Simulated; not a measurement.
**TaN: the effect of functional**

The system is TaN.

```
Ta N
1.0
     2.91828    0.00000    0.00000
    -1.45914    2.52731    0.00000
     0.00000    0.00000    2.86365
Ta N
1 1
Cartesian
  0.0000 0.0000 1.4318
  1.4591 0.8424 0.0000
```

The cell isn't the ideal one: volume scaled by 0.98.

Alike in all runs:

* Program: an electronic-structure code
* Task: single point
* Potentials or basis: all-electron LAPW, scalar-relativistic
* Cutoff: 355 eV (chosen from the basis error)
* Basis error allowed: 0.001 eV/atom
* k mesh: 10 × 10 × 9
* Occupations: fermi-dirac, width 0.05 eV
* Spin: no spin polarisation

**Question.** One run gave: pressure 7.4 GPa. Which functional did it use?
A. r2SCAN
B. PBEsol
C. LDA

**Answer.** A.

```csv
functional,pressure (GPa)
LDA,-4.6
PBEsol,2.4
r2SCAN,7.4
```

Runs at the PBE level aren't shown here.

Timing: 3 timed runs behind this (inputs of 2 atoms) needed 21 to 30 s of wall time each, on one thread of AMD EPYC 7R13 (Zen 3). The hosts were shared, so the times are rough. The program was a development build.
